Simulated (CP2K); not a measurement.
**Al2O3 in CP2K: the effect of functional**

Crystal: Al2O3.

```xyz
10
Lattice="5.5639 0.0000 0.0000 2.8412 4.7838 0.0000 0.0000 0.0000 4.9245" Properties=species:S:1:pos:R:3 pbc="T T T"
Al    0.9764    1.5721    4.5885
Al    6.5548    4.7471    4.5885
Al    1.8503    0.0367    2.1263
Al    7.4287    3.2117    2.1263
O     3.4378    3.7357    2.4088
O     1.5316    1.6321    2.8933
O     6.2198    4.3003    2.8933
O     2.1853    0.4835    0.4310
O     6.8735    3.1517    0.4310
O     4.9674    1.0481    4.8711
```

Measurements of this composition are mostly on another form, of space group No. 167.

Alike in all runs:

* Program: CP2K 2026.2
* Potentials or basis: POTENTIAL_UZH Al GTH-PBE-q3, O GTH-PBE-q6; DZVP-MOLOPT-PBE-GTH basis
* Density cutoff: 11565 eV
* k mesh: 4 × 4 × 4
* Occupations: fermi-dirac, width 0.05 eV
* Spin: no spin polarisation

```tsv
functional	gap on the mesh (eV)	pressure (GPa)
LDA	4.16	3.2
PBEsol	4.26	3.5
AM05	4.37	4.1
OLYP	4.83	2.8
optB88-vdW	4.43	2.7
r2SCAN	?	?
```

**Question.** What does the run with functional r2SCAN give?

**Answer.** gap on the mesh 4.94 eV; pressure 0.6 GPa.

Caveats: the potentials were made for another functional, which shifts forces and pressure; the basis of atomic orbitals isn't converged, which shifts pressures, moduli and gaps.

Runs at the PBE level aren't shown here.

Wall-clock times with 10 atoms in the input: PBEsol band structure, 83 s; LDA band structure, 92 s; AM05 single point, 97 s; optB88-vdW single point, 1.8 min; OLYP single point, 2.2 min; r2SCAN band structure, 3.4 min. They ran on one thread of Intel Xeon 6975P-C (Granite Rapids). Each time covers all that its run computed. The hosts were shared, so the times are rough.
